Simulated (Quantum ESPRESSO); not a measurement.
**YSb under changes of volume**

One of the cells (29.647 Å³/atom); the others are scaled copies at fixed shape and fractional positions:

```
Sb Y
1.0
     0.00000    3.09500    3.09500
     3.09500    0.00000    3.09500
     3.09500    3.09500    0.00000
Sb Y
1 1
Direct
  0.00000 0.00000 0.00000
  0.50000 0.50000 0.50000
```

```yaml
Program: Quantum ESPRESSO 7.5
Functional: PBE
Potentials_or_basis: SSSP 1.3 efficiency PBE
Cutoff: 748 eV
Density_cutoff: 5987 eV
k_mesh: 8 × 8 × 8
Occupations: fermi-dirac, width 0.05 eV
Spin: no spin polarisation
```

| volume (Å³/atom) | energy over the lowest point (meV/atom) | pressure (GPa) |
| --- | --- | --- |
| 27.868 | 27.83 | 4.8 |
| 28.461 | 13.09 | 3.2 |
| 29.054 | 3.99 | 1.7 |
| 29.647 | 0.00 | 0.4 |
| 30.240 | ? | ? |
| 30.833 | 5.45 | -1.8 |
| 31.426 | 14.05 | -2.8 |

**Question.** What does the run at 30.240 Å³/atom give?

**Answer.** Energy over the lowest point 0.63 meV/atom; pressure -0.8 GPa.

Worked out: A Birch-Murnaghan fit of order 3 (a polynomial in V^(-2/3)) to the other rows has its minimum at 29.86 Å³/atom with B0 = V·E''(V) = 61 GPa and B' = 4.0. It gives 0.63 meV/atom at 30.240 Å³/atom, against the run's 0.63, and -dE/dV = -0.8 GPa, against -0.8.

Energies are extrapolated to zero smearing.

Timing: 7 timed runs behind this (PBE single point; inputs of 2 atoms) took 37 to 40 s of wall time each (median 39 s), on one thread of Arm Neoverse V1. Launch command: `OMP_NUM_THREADS=1 pw.x -in pw.in > pw.out`. The hosts were shared with other jobs.
